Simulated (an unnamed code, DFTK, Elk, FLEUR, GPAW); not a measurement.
**YSb: energy against volume and a worked fit**

Symmetry: Fm-3m, No. 225, cubic system. Conventional cell: a = 6.190 Å, b = 6.190 Å, c = 6.190 Å, α = 90.00°, β = 90.00°, γ = 90.00°. Sb (site symmetry m-3m) is surrounded by 6 Y at 3.10 Å. Y (site symmetry m-3m) is surrounded by 6 Sb at 3.10 Å.

The cell was scaled at fixed shape and fractions and run with the unnamed code, all-electron LAPW, scalar-relativistic; PBEsol, k mesh 8 × 8 × 8 on the cell of 2 atoms, fermi-dirac occupations of 0.05 eV, no spin polarisation, no spin-orbit coupling. Energies are those that the program minimises, any entropy of the smearing included. For a metal such a mesh isn't converged to the digits shown.

```tsv
V (Å³/atom)	energy over the lowest row (meV/atom)
27.8683	4.13
28.4612	0.00
29.0541	1.04
29.6471	6.77
30.2400	16.72
30.8330	?
31.4259	47.65
```

Task: Fit the third-order Birch-Murnaghan form, give V0, B0 and B′, and predict the energy left open.

Result: With y = (V0/V)^(2/3), E = E0 + (9 V0 B0/16) [(y - 1)³ B′ + (y - 1)² (6 - 4y)]. Least squares through the rows shown give V0 = 28.6300 Å³/atom, E0 = -0.21 meV, B0 = 65.65 GPa (1 eV/Å³ = 160.218 GPa) and B′ = 4.01, with a largest miss of 0.01 meV. At V = 30.8330 the form with these constants gives 30.47 meV; the run gave 30.47 meV an atom. Other set-ups at this level, from all their volumes (Å³/atom, GPa): DFTK, PseudoDojo SR PBEsol 0.4.1 standard (PBEsol): V0 28.634, B0 65.64; Elk, all-electron APW+lo, large basis: V0 28.637, B0 65.69; FLEUR, all-electron, FLAPW: V0 28.630, B0 65.67; GPAW, PAW data sets generated for this functional: V0 28.545, B0 65.86. Measured volume: 29.26 Å³/atom (arxiv:1604.05912), so the fit lies -2.2 % from it. The runs are for a static lattice.

Wall time of the runs with 2 atoms in the input, where recorded: PBEsol equation of state in the unnamed code, 72 s on one thread. The hosts were shared, and the unnamed code was a development build.
